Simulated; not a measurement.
Crystal: TiAu.

```
Au Ti
1.0
     2.98648    0.00000    0.00000
    -1.49324    2.58636    0.00000
     0.00000    0.00000    4.55402
Au Ti
1 1
Cartesian
  0.0000 1.7242 2.2770
  0.0000 0.0000 0.0000
```

Measurements of this composition are mostly on another form, of space group No. 51.

| Property | Result |
| --- | --- |
| Program | unnamed code |
| Task | relaxation of cell and atoms |
| Functional | LDA |
| Potentials or basis | built-in PAW |
| Cutoff | 420 eV (not typed: the program's choice for these potentials) |
| k mesh | 10 × 10 × 6 |
| Occupations | fermi-dirac, width 0.05 eV |
| Spin | no spin polarisation |

At the start: volume 17.59 Å³/atom.

Task: Where does the relaxation end?

Result: It ends after 10 steps and the volume is 15.99 Å³/atom (-9.1 %); space group P-6m2 (No. 187, to 0.05 Å).

The path:
```tsv
step	energy change (eV)	largest force (eV/Å)	volume (Å³)
1	0.0000	0.0000	35.18
2	-0.0503	0.0000	30.38
3	-0.1144	0.0000	32.51
4	-0.1180	0.0000	32.21
5	-0.1215	0.0000	31.86
6	-0.1222	0.0000	31.95
7	-0.1224	0.0000	31.98
8	-0.1217	0.0000	31.98
9	-0.1217	0.0000	31.97
10	-0.1217	0.0000	31.97
```

Final structure:
```
Au Ti
1.0
     2.84435    0.00000    0.00000
    -1.42217    2.46328    0.00000
     0.00000    0.00000    4.56352
Au Ti
1 1
Direct
  0.33333 0.66667 0.50000
  0.00000 0.00000 0.00000
```

Caveat: the plane-wave basis is chosen anew once the cell has moved, so the energies of steps on either side of that aren't comparable; the PAW data sets come from PBE, with cores solved anew for the run's functional, which leaves a small shift of forces and pressure.

Run time: the LDA cell relaxation behind this (2 atoms in its input) needed 22 s on 2 threads of Arm Neoverse V1, with a peak memory of 0.35 GiB. The command was `dft run input.yaml --threads 2 --pin off --max-ram 5632MiB --backend cpu --events-out ev --progress --plain --runs-dir out`. The host was shared, and the program was a development build.
